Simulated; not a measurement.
## How far is PAW off for CrB?

```
CELL_PARAMETERS angstrom
1.48000 -3.90500 0.00000
1.48000 3.90500 0.00000
0.00000 0.00000 2.94000
ATOMIC_POSITIONS crystal
Cr 0.85400 0.14600 0.75000
Cr 0.14600 0.85400 0.25000
B 0.55000 0.45000 0.75000
B 0.45000 0.55000 0.25000
```

Atom numbers follow the list: Cr1, Cr2, B3, B4.

The geometry is COD entry 2310092, unchecked; take it as a test cell.

All numbers are computed: DFT, PBE, PAW with the program's default frozen-core files, scalar-relativistic; DFT, PBE, all-electron PAW with datasets made for the crystal, scalar-relativistic; DFT, PBE, all-electron LAPW, scalar-relativistic.

For PAW: a Γ-centred 12×12×11 k mesh, Fermi–Dirac smearing of 0.03 eV, cutoff 420 eV, spin-polarised from start moments Cr1 3, Cr2 3 μB (the moments died away, and the run ended non-magnetic). The crystal-made all-electron datasets (AE datasets) take a cutoff of 360 eV at this cell. LAPW targets a basis error of 1 meV/atom. The runs share mesh, smearing and spin set-up. Plane-wave (PAW) pressures include the program's estimate of the Pulay term.

Stress and pressure are positive in compression.

Levels count from the Fermi level.

```tsv
quantity	PAW	AE datasets	LAPW
pressure (GPa)	-0.41	-0.45	-0.45
stress xx (GPa)	-6.39	-6.42	-6.43
stress yy (GPa)	4.36	4.33	4.33
stress zz (GPa)	0.81	0.74	0.75
force on Cr1, y (eV/Å)	0.240	0.242	0.243
force on B3, y (eV/Å)	-2.187	-2.186	-2.186
highest filled level at Y (eV)	-0.221	-0.221	-0.221
lowest empty level at Y (eV)	0.574	0.575	0.575
highest filled level at A0 (eV)	-2.175	-2.176	-2.177
lowest empty level at A0 (eV)	0.786	0.787	0.787
highest filled level at E0 (eV)	-2.175	-2.176	-2.177
lowest empty level at E0 (eV)	0.786	0.787	0.787
```

PAW's pressure differs from the LAPW value by +0.05 GPa. Datasets made for the crystal and LAPW share parts of one code, so their agreement isn't an independent check.

Run times: 3 timed runs behind this (inputs of 4 atoms) needed 95 s to 4.3 min of wall time each, on one thread (processor not recorded). The program was a development build.
